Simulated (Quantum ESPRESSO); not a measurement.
Crystal: YN.

```xyz
2
Lattice="0.0000 2.4385 2.4385 2.4385 0.0000 2.4385 2.4385 2.4385 0.0000" Properties=species:S:1:pos:R:3 pbc="T T T"
Y     0.0000    0.0000    0.0000
N     2.4385    2.4385    2.4385
```

| Property | Result |
| --- | --- |
| Program | Quantum ESPRESSO 7.5 |
| Task | single point |
| Functional | PBE |
| Potentials or basis | SSSP 1.3 efficiency PBE |
| Cutoff | 816 eV |
| Density cutoff | 6531 eV |
| k mesh | 9 × 9 × 9 |
| Occupations | fermi-dirac, width 0.05 eV |
| Spin | no spin polarisation |

On this cell: pressure 2.6 GPa; largest force zero by symmetry; band gap on the k mesh 0.24 eV, indirect (least direct gap 0.64 eV).

The same run follows on a disturbed copy (atoms moved at random, drawn with an rms of 0.05 Å):

```
Y N
1.0
     0.00000    2.43850    2.43850
     2.43850    0.00000    2.43850
     2.43850    2.43850    0.00000
Y N
1 1
Direct
  0.01193 0.98222 0.01773
  0.49027 0.50510 0.50827
```

Q: What changes?

A: The energy moves by +2.7 meV/atom; pressure 2.9 GPa; largest force 0.161 eV/Å; band gap on the k mesh 0.34 eV, indirect (least direct gap 0.70 eV).

Forces on the atoms (eV/Å):
```
Y    0.052 -0.152  0.005
N   -0.052  0.152 -0.005
```

Stress tensor (GPa, compression positive):
```
2.60 0.08 0.00
0.08 3.60 0.01
0.00 0.01 2.36
```

Caveats: an odd mesh through Γ misses points on the zone boundary, where band edges often lie.

Cost: of two timed runs behind this (PBE single point; inputs of 2 atoms), the shorter took 35 s of wall time and the longer 4.6 min, on one thread of Arm Neoverse N1. Launch command: `OMP_NUM_THREADS=1 pw.x -in pw.in > pw.out`. The hosts were shared with other jobs.
